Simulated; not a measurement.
# MoN2 (C2/m): further runs

One crystal, MoN2, is run at these levels: revPBE, BLYP, r2SCAN; tasks: relaxation of cell and atoms.

Program: an electronic-structure code. These are calculated values, not measurements. Logs are shortened: lines on timing, memory, paths and dates and some standing lists are left out, and cuts for length are marked.

### 1 The crystal as given

Symmetry: C2/m, No. 12, monoclinic system. Conventional cell: a = 10.729 Å, b = 3.738 Å, c = 4.185 Å, α = 90.00°, β = 112.27°, γ = 90.00°. Mo (site symmetry m) is surrounded by 4 N at 1.84 to 2.01 Å. N (site symmetry m) is surrounded by 2 Mo at 1.84 to 2.01 Å. N (site symmetry m) has 3 Mo at 1.97 to 2.16 Å as nearest neighbours.

The cell comes from a database or a generator and needn't be the stable form of this composition.

### 2 Relaxation of cell and atoms, revPBE

Contents of input.yaml:

```yaml
crystal:
  lattice:
    - [5.364707, -1.869004, 0.0]
    - [5.364707, 1.869004, 0.0]
    - [-1.585762, 0.0, 3.873205]
  atoms:
    - { symbol: Mo, position: [0.616846, 0.616846, 0.307843] }
    - { symbol: Mo, position: [0.383154, 0.383154, 0.692157] }
    - { symbol: "N", position: [0.584995, 0.584995, 0.844912] }
    - { symbol: "N", position: [0.415005, 0.415005, 0.155088] }
    - { symbol: "N", position: [0.833405, 0.833405, 0.55653] }
    - { symbol: "N", position: [0.166595, 0.166595, 0.44347] }
hamiltonian:
  xc: revpbe
  pseudopotentials: { kind: paw }
kpoints:
  mp_grid: { grid: [8, 8, 7] }
scf:
  occupations: { method: fermi_dirac, width: 0.05 }
output:
  forces: true
  stress: true
  eigenvalues: true
  write_density: true
  write_potential: true
  elf: true
  volumetric_format: npy
relax:
  f_tol: 0.01
  max_steps: 40
  cell: { stress_tol: 0.05 }
```

Potentials or basis: built-in PAW.

Started as:

```sh
> dft run input.yaml --threads 2 --pin off --max-ram 5632MiB --backend cpu --events-out ev --progress --plain --runs-dir out
```

Log:

```text
Warning: RAYON_NUM_THREADS=2 ignored (pool sized by the plan → 2); use --threads N
Engine: dft, x86_64-unknown-linux-gnu
Pseudopotentials: kind: paw
Pseudopotential: Mo, paw, valence charge 14, recommended cutoff 420 eV (normal), Mo.paw
Pseudopotential: N, paw, valence charge 5, recommended cutoff 420 eV (normal), N.paw
Functional definition: revPBE
  parameter kappa = 1.245
  parameter beta = 0.06672455060314922
  exchange = pbe_x(kappa = kappa, mu = beta*pi^2/3)
  correlation = pbe_c(beta = beta)
Crystal: 6 atoms, lattice volume = 77.671 Å³
Basis set: ecut = 420 eV, 1515 PW (Γ), exchange–correlation on 80×80×60 points (8 copies of the dense FFT grid, shifted against one another)
Bands: 30, of which v1, the nominal top of the filled ones, is band 24 counted from 1 (23 counted from 0)
Symmetry: 4 space group operations
Space group: C2/m (ITA 12), of the structure as read, at distance tolerance 4.3e-5 Å
k-points: 129 of 448
Non-local potential: Mo, projectors of the file, l = 0: 3, l = 1: 2, l = 2: 2, l = 3: 1
Non-local potential: N, projectors of the file, l = 0: 2, l = 1: 2, l = 2: 1
PAW form: soft (Blöchl's): semilocal exchange-correlation on the pseudo side does not see the compensation charge
PAW frozen core: Mo, regenerated for the run's functional, and the local potential with it (the file was generated under x = pbe(κ = 0.804, μ = 0.2195149727645171), c = pbe(β = 0.06672455060314922))
PAW frozen core: N, regenerated for the run's functional, and the local potential with it (the file was generated under x = pbe(κ = 0.804, μ = 0.2195149727645171), c = pbe(β = 0.06672455060314922))
PAW one-centre angular grid: Mo, 590 points (default); XC on 64 Gauss nodes
PAW one-centre angular grid: N, 110 points (default); XC on 64 Gauss nodes
Initial density: superposition of atomic densities (neutral atoms: chi_scale 0, normalization atom), corrected by the library's trained network
Initial wavefunctions: pseudopotential atomic-orbital guess
Functional: x = revpbe(κ = 1.245, μ = 0.2195149727645171), c = pbe(β = 0.06672455060314922)
SCF iter   1: F=—  HF=-11461.952051 eV  |F-HF|=—  |Δ(HF+E_count)|=         —  Δρ=1.54e-2  dr2=1.96e-1  ethr=1.77e-3  ⟨swp⟩=6.0  Hψ=15773  notcnv=0
preconditioner: auto → LDOS  [metal: Δε(μ)=0.045 eV  Ē_g=8.245 eV  σ=0.050 eV  W_gap=0.22  n_scr=18 (ndim 8)  ℏωp=23.8 eV  f_vac=0.065  D(μ)=1.19/eV (n_scr^D=6)  β→1.0]
SCF iter   2: F=—  HF=-11462.024606 eV  |F-HF|=—  |Δ(HF+E_count)|=   7.26e-2  Δρ=2.60e-2  dr2=7.14e-1  ethr=4.07e-4  ⟨swp⟩=2.1  Hψ=7655  notcnv=0  defer=85  recentre
SCF iter   3: F=—  HF=-11461.933181 eV  |F-HF|=—  |Δ(HF+E_count)|=   9.14e-2  Δρ=6.33e-3  dr2=3.44e-2  ethr=4.07e-4  ⟨swp⟩=2.0  Hψ=6541  notcnv=0  defer=85
SCF iter   4: F=—  HF=-11461.930177 eV  |F-HF|=—  |Δ(HF+E_count)|=   3.00e-3  Δρ=4.91e-4  dr2=7.84e-5  ethr=7.16e-5  ⟨swp⟩=1.7  Hψ=4770  notcnv=0  defer=83
SCF iter   5: F=—  HF=-11461.930215 eV  |F-HF|=—  |Δ(HF+E_count)|=   3.83e-5  Δρ=1.04e-4  dr2=6.48e-6  ethr=1.63e-7  ⟨swp⟩=2.0  Hψ=5946  notcnv=0  defer=83
SCF iter   6: F=—  HF=-11461.930219 eV  |F-HF|=—  |Δ(HF+E_count)|=   3.91e-6  Δρ=2.58e-5  dr2=5.34e-7  ethr=1.35e-8  ⟨swp⟩=2.0  Hψ=5840  notcnv=0  defer=83
SCF iter   7: F=-11461.930219 eV  HF=-11461.930219 eV  |F-HF|=3.57e-8  |Δ(HF+E_count)|=   5.12e-8  Δρ=9.19e-6  dr2=6.79e-8  ethr=2.08e-10  ⟨swp⟩=12.4  Hψ=28619  notcnv=0
SCF 1 converged in 7 iterations: F = -11461.930219 eV  dr2 = 6.79e-8
relax step   1: F+E_penalty+E_count = -11461.93021904 eV  Δ(F+E_penalty+E_count) = +0.000e0 eV  max|allowed force component| = 2.783e-1 eV/Å  Δτ_max = 0.0000 Å  P = -1.429 GPa  Ω = 77.671 Å³  (7 SCF iters, dr2 threshold 1.00e-7 eV, accepted)
Crystal: 6 atoms, lattice volume = 78.020 Å³
Basis set: ecut = 420 eV, 1523 PW (Γ), exchange–correlation on 80×80×60 points (8 copies of the dense FFT grid, shifted against one another)
Initial density: handed on by an earlier stage of this run
Initial wavefunctions: those handed on with the density
iter 1 solved again at ethr=2.52e-5 eV; its pass at ethr=3.10e-3 eV (dr2=1.21e-2 eV) is discarded
SCF iter   1: F=—  HF=-11461.953630 eV  |F-HF|=—  |Δ(HF+E_count)|=         —  Δρ=4.34e-3  dr2=1.22e-2  ethr=2.52e-5  ⟨swp⟩=1.4  Hψ=22030  notcnv=0
preconditioner: auto → LDOS  [metal: Δε(μ)=0.006 eV  Ē_g=8.214 eV  σ=0.050 eV  W_gap=0.03  n_scr=18 (ndim 8)  ℏωp=23.8 eV  f_vac=0.074  D(μ)=1.37/eV (n_scr^D=6)  β→1.0]
SCF iter   2: F=—  HF=-11461.952060 eV  |F-HF|=—  |Δ(HF+E_count)|=   1.57e-3  Δρ=2.88e-3  dr2=7.87e-3  ethr=2.52e-5  ⟨swp⟩=2.0  Hψ=6704  notcnv=0
[... 108 lines left out ...]
SCF 11 converged in 6 iterations: F = -11461.980372 eV  dr2 = 1.51e-11
relax step  11: F+E_penalty+E_count = -11461.98037198 eV  Δ(F+E_penalty+E_count) = -2.061e-3 eV  max|allowed force component| = 4.303e-3 eV/Å  Δτ_max = 0.0000 Å  P = +0.043 GPa  Ω = 78.212 Å³  stress off target by 1.02e-1 GPa  SCF on the basis re-selected at this cell (its energy is not comparable with the rows above)  (6 SCF iters)
basis re-selected at this cell: Δ(F+E_penalty+E_count) = -2.061e-3 eV, ΔP = +0.039 GPa vs the last step (what re-selecting the basis moved, of the pressure what is left beyond the Pulay correction that the steps carried, after the strain that the cell walked since its last selection, with what the two solves' SCF thresholds leave and, on support functions, any second-order correction that the steps lacked; it is no measure of the basis error at this ecutwfc). This SCF's stress stands 1.02e-1 GPa from its target on what of the cell is left free (relax.cell.stress_tol is 5.00e-2 GPa) and its largest allowed force component is 4.30e-3 eV/Å (relax.f_tol is 1.00e-2 eV/Å): not within both, so this SCF does not close the relaxation
Crystal: 6 atoms, lattice volume = 78.162 Å³
Basis set: ecut = 420 eV, 1535 PW (Γ), exchange–correlation on 80×80×60 points (8 copies of the dense FFT grid, shifted against one another)
iter 1 solved again at ethr=2.47e-7 eV; its pass at ethr=3.10e-3 eV (dr2=1.19e-4 eV) is discarded
SCF iter   1: F=—  HF=-11461.980557 eV  |F-HF|=—  |Δ(HF+E_count)|=         —  Δρ=3.41e-4  dr2=1.10e-4  ethr=2.47e-7  ⟨swp⟩=2.1  Hψ=21527  notcnv=0
preconditioner: auto → LDOS  [metal: Δε(μ)=0.017 eV  Ē_g=8.229 eV  σ=0.050 eV  W_gap=0.09  n_scr=18 (ndim 8)  ℏωp=23.8 eV  f_vac=0.077  D(μ)=1.02/eV (n_scr^D=2)  β→1.0]
SCF iter   2: F=—  HF=-11461.980597 eV  |F-HF|=—  |Δ(HF+E_count)|=   3.97e-5  Δρ=5.85e-4  dr2=3.71e-4  ethr=2.28e-7  ⟨swp⟩=2.0  Hψ=6714  notcnv=0  recentre
SCF iter   3: F=—  HF=-11461.980541 eV  |F-HF|=—  |Δ(HF+E_count)|=   5.59e-5  Δρ=1.57e-4  dr2=2.42e-5  ethr=2.28e-7  ⟨swp⟩=2.0  Hψ=5891  notcnv=0
SCF iter   4: F=—  HF=-11461.980540 eV  |F-HF|=—  |Δ(HF+E_count)|=   7.59e-7  Δρ=2.48e-5  dr2=1.70e-7  ethr=5.04e-8  ⟨swp⟩=2.0  Hψ=4765  notcnv=0
SCF iter   5: F=-11461.980540 eV  HF=-11461.980540 eV  |F-HF|=4.01e-9  |Δ(HF+E_count)|=   1.17e-7  Δρ=4.34e-6  dr2=1.35e-8  ethr=5.41e-11  ⟨swp⟩=8.8  Hψ=24499  notcnv=0
SCF 12 converged in 5 iterations: F = -11461.980540 eV  dr2 = 1.35e-8
relax step  12: F+E_penalty+E_count = -11461.98054002 eV  Δ(F+E_penalty+E_count) = -1.680e-4 eV  max|allowed force component| = 3.550e-3 eV/Å  Δτ_max = 0.0013 Å  P = +0.002 GPa  Ω = 78.162 Å³  energy of the carried Pulay correction = +1.274e-4 eV  (5 SCF iters, dr2 threshold 2.60e-8 eV, accepted)
iter 1 solved again at ethr=3.07e-7 eV; its pass at ethr=3.10e-3 eV (dr2=1.47e-4 eV) is discarded
SCF iter   1: F=—  HF=-11461.980422 eV  |F-HF|=—  |Δ(HF+E_count)|=         —  Δρ=7.47e-6  dr2=1.80e-8  ethr=3.07e-7  ⟨swp⟩=3.3  Hψ=25990  notcnv=0
eigensolver tolerance schedule: the retry pair's looser diagonalisation over-reported the residual by 8208.11 of it (diagonalisation noise at 4.36 of the residual, at the tolerance the schedule requests for it); recorded, not acted on — ethr = c·dr2/N_el stays at c = 1.0e-1
preconditioner: auto → LDOS  [metal: Δε(μ)=0.016 eV  Ē_g=8.228 eV  σ=0.050 eV  W_gap=0.08  n_scr=18 (ndim 8)  ℏωp=23.8 eV  f_vac=0.077  D(μ)=1.02/eV (n_scr^D=2)  β→1.0]
SCF iter   2: F=—  HF=-11461.980425 eV  |F-HF|=—  |Δ(HF+E_count)|=   2.24e-6  Δρ=6.06e-6  dr2=3.91e-8  ethr=3.74e-11  ⟨swp⟩=3.1  Hψ=9401  notcnv=0
SCF iter   3: F=—  HF=-11461.980425 eV  |F-HF|=—  |Δ(HF+E_count)|=   6.52e-9  Δρ=2.89e-6  dr2=9.10e-9  ethr=3.74e-11  ⟨swp⟩=2.0  Hψ=6718  notcnv=0
SCF iter   4: F=—  HF=-11461.980425 eV  |F-HF|=—  |Δ(HF+E_count)|=   1.06e-9  Δρ=8.98e-7  dr2=6.55e-10  ethr=1.90e-11  ⟨swp⟩=2.1  Hψ=5193  notcnv=0
SCF iter   5: F=-11461.980425 eV  HF=-11461.980425 eV  |F-HF|=7.28e-12  |Δ(HF+E_count)|=  4.73e-11  Δρ=1.74e-7  dr2=1.72e-11  ethr=1.00e-12  ⟨swp⟩=5.1  Hψ=20739  notcnv=0
SCF 13 converged in 5 iterations: F = -11461.980425 eV  dr2 = 1.72e-11
relax step  13: F+E_penalty+E_count = -11461.98042469 eV  Δ(F+E_penalty+E_count) = +1.153e-4 eV  max|allowed force component| = 3.595e-3 eV/Å  Δτ_max = 0.0000 Å  P = +0.001 GPa  Ω = 78.162 Å³  stress off target by 2.20e-2 GPa  SCF on the basis re-selected at this cell (its energy is not comparable with the rows above)  (5 SCF iters)
basis re-selected at this cell: Δ(F+E_penalty+E_count) = +1.153e-4 eV, ΔP = -0.001 GPa vs the last step (what re-selecting the basis moved, of the pressure what is left beyond the Pulay correction that the steps carried, after the strain that the cell walked since its last selection, with what the two solves' SCF thresholds leave and, on support functions, any second-order correction that the steps lacked; it is no measure of the basis error at this ecutwfc). This SCF's stress stands 2.20e-2 GPa from its target on what of the cell is left free (relax.cell.stress_tol is 5.00e-2 GPa) and its largest allowed force component is 3.60e-3 eV/Å (relax.f_tol is 1.00e-2 eV/Å): within both
SCF converged after 5 iterations
Free energy (F): -11461.980425 eV
Harris-Foulkes:  -11461.980425 eV  (|F-HF|=7.28e-12)
Internal energy: -11461.971978 eV  (E = F + TS)
E sigma→0 (E₀):  -11461.976201 eV
Entropy (-TS):   -0.008447 eV (-1.408 meV/atom)
Fermi energy:    9.893402 eV
--- Per-component energies (eV) ---
  E_band       = -390.407921
  E_kinetic    = 1390.753037
  E_local      = -3625.843748  (includes V_loc(G=0)·N_el)
  E_nonlocal   = 460.785995
  E_hartree    = 1248.784854
  E_xc         = -603.484116
  E_vxc        = -756.964155  (∫ρ·V_xc dr)
  E_paw        = -6920.978433  (= ΣΔE_a)
  E_vpaw       = -356.709420  (= ΣTr[D̂ρ^β])
  E_aug_tail   = 0.000481  (compensation charges beyond the density's cutoff)
  E_ewald      = -3411.803471
  E_core_change = -0.186576  (= ΣΔE_core)
  E_smearing   = -0.008447  (= −TS)
  E_closure    = 0.000000  (closes the sum)
  Σ components = -11461.980425   (vs F -11461.980425, Δ=0.00e0)
--- Forces (eV/Å), atoms counted from 1 ---
  atom   1  Mo     0.00260847     0.00000000     0.00359549
  atom   2  Mo    -0.00260847    -0.00000000    -0.00359549
  atom   3  N      0.00013080    -0.00000000    -0.00104481
  atom   4  N     -0.00013080     0.00000000     0.00104481
  atom   5  N     -0.00213663    -0.00000000     0.00155927
  atom   6  N      0.00213663     0.00000000    -0.00155927
  max |Σ_I F_I| component: 0.00e0 eV/Å
--- Stress (GPa, compression-positive) ---
        0.001430       0.000000       0.003454
        0.000000      -0.018449       0.000000
        0.003454       0.000000       0.021394
  P = ⅓ Tr σ = 0.0015 GPa (0.015 kbar)
--- Band table (eV; the first three rows and the last of 129) ---
  k-point 0: bands = ["-51.9716", "-51.9128", "-26.4723", "-26.0752", "-26.0120", "-25.9768", "-25.9572", "-25.8754", "-5.1330", "-3.9136", "-3.6287", "-3.2746", "4.0284", "4.8822", "5.4243", "5.9575", "6.4963", "6.8109", "7.4925", "7.9184", "8.3594", "8.8894", "8.9256", "9.4907", "9.5435", "11.6520", "12.0396", "12.7199", "13.9237", "13.9458"]
  k-point 1: bands = ["-51.9692", "-51.9151", "-26.4571", "-26.0839", "-26.0119", "-25.9883", "-25.9452", "-25.8905", "-5.0264", "-3.8353", "-3.6054", "-3.2712", "4.0764", "4.7494", "5.1300", "5.7738", "6.6950", "6.7908", "7.3956", "7.5060", "8.2867", "8.7620", "8.9717", "9.5076", "9.7836", "11.4857", "11.8951", "12.6633", "13.7338", "14.1520"]
  k-point 2: bands = ["-51.9628", "-51.9213", "-26.4190", "-26.1013", "-26.0174", "-26.0022", "-25.9302", "-25.9248", "-4.7755", "-3.6682", "-3.5381", "-3.2542", "4.0906", "4.5190", "4.8093", "5.5905", "5.9305", "6.8436", "6.9703", "7.2557", "8.2841", "8.6969", "8.9758", "9.4099", "10.3886", "10.9337", "12.4185", "12.7170", "13.4726", "14.3986"]
  k-point 128: bands = ["-51.9681", "-51.9156", "-26.4808", "-26.1298", "-25.9826", "-25.9719", "-25.9492", "-25.8887", "-4.5855", "-3.6076", "-3.3869", "-3.2497", "4.0496", "4.5524", "4.9014", "4.9098", "5.5707", "6.1372", "6.8301", "6.9760", "8.3985", "9.0533", "9.0675", "9.2651", "10.4929", "10.9087", "12.6423", "12.9699", "13.7332", "14.2794"]
--- Relaxed structure (11 steps of the walk, 10 accepted, 2 SCFs on fresh bases) ---
  F+E_penalty+E_count = -11461.98042469 eV   max|allowed force component| = 3.595e-3 eV/Å   (the final SCF, on the basis selected at the relaxed cell)
  cell:  # Å, volume = 78.1623 Å³
    - [5.33040158792315, -1.8857037012856266, 0.05115198668588571]
    - [5.33040158792315, 1.8857037012856266, 0.05115198668588571]
    - [-1.5386909578242547, 0.0, 3.8733007421834293]
  atoms:
    - { symbol: Mo, position: [0.6189836394417713, 0.6189836394417713, 0.2999241890032032] }
    - { symbol: Mo, position: [0.3810163605582289, 0.3810163605582289, 0.700075810996797] }
    - { symbol: N, position: [0.5818103696811983, 0.5818103696811983, 0.8362115257298178] }
    - { symbol: N, position: [0.41818963031880196, 0.41818963031880196, 0.1637884742701823] }
    - { symbol: N, position: [0.8284602540417221, 0.8284602540417221, 0.5964728262618297] }
    - { symbol: N, position: [0.17153974595827806, 0.17153974595827806, 0.40352717373817054] }
```

Run time: 48 s. Hardware: 2 threads of AMD EPYC 9R45 (Zen 5), shared host; peak memory 0.57 GiB.

Results:

```
Free energy                            : -11461.9804 eV
Relaxed volume                         : 13.03 Å³/atom
Relaxed cell                           : a = 5.654 Å, b = 5.654 Å, c = 4.168 Å, α = 109.85°, β = 109.85°, γ = 38.96°
Space group after relaxing (to 0.05 Å) : C2/m (No. 12)
Energy gained by relaxing              : 8.4 meV/atom
Ionic steps                            : 12
Pressure after relaxing                : 0.0 GPa
Largest force after relaxing           : 0.004 eV/Å
Band gap on the k mesh                 : none (metal or under the smearing width)
```

Forces in eV/Å, atoms in the order of the input:
```
Mo   0.003  0.000  0.004
Mo  -0.003  0.000 -0.004
N    0.000  0.000 -0.001
N    0.000  0.000  0.001
N   -0.002  0.000  0.002
N    0.002  0.000 -0.002
```

The path:
```tsv
step	energy change (eV)	largest force (eV/Å)	volume (Å³)
1	0.0000	0.3859	77.67
2	-0.0198	0.1879	78.02
3	-0.0375	0.1426	78.55
4	-0.0426	0.1586	78.70
5	-0.0448	0.1120	78.60
6	-0.0469	0.0583	78.33
7	-0.0469	0.0744	78.38
8	-0.0479	0.0230	78.24
9	-0.0481	0.0047	78.21
10	-0.0502	0.0048	78.21
11	-0.0503	0.0044	78.16
12	-0.0502	0.0044	78.16
```

Final structure:
```
CELL_PARAMETERS angstrom
5.33040 -1.88570 0.05115
5.33040 1.88570 0.05115
-1.53869 0.00000 3.87330
ATOMIC_POSITIONS crystal
Mo 0.61898 0.61898 0.29992
Mo 0.38102 0.38102 0.70008
N 0.58181 0.58181 0.83621
N 0.41819 0.41819 0.16379
N 0.82846 0.82846 0.59647
N 0.17154 0.17154 0.40353
```

Levels at points of the mesh, in eV from the Fermi level:
| k point | band 20 | band 21 | band 22 | band 23 | band 24 | band 25 | band 26 | band 27 | band 28 | band 29 |
| --- | --- | --- | --- | --- | --- | --- | --- | --- | --- | --- |
| (0.00, 0.00, 0.00) | -1.98 | -1.53 | -1.00 | -0.97 | -0.40 | -0.35 | 1.76 | 2.15 | 2.83 | 4.03 |
| (0.00, -0.50, 0.00) | -3.16 | -2.15 | -1.31 | -1.22 | -0.96 | 1.41 | 1.54 | 2.03 | 2.35 | 3.84 |
| (-0.50, -0.50, 0.00) | -2.02 | -1.68 | -1.30 | -1.20 | -0.26 | -0.14 | 1.52 | 2.70 | 2.82 | 3.45 |

Caveat: the plane-wave basis is chosen anew once the cell has moved, so the energies of steps on either side of that aren't comparable; the pressure holds a Pulay correction of +0.4 GPa for the finite cutoff; the PAW data sets come from PBE, with cores solved anew for the run's functional, which leaves a small shift of forces and pressure.

(Continued in part 2 of 2.)
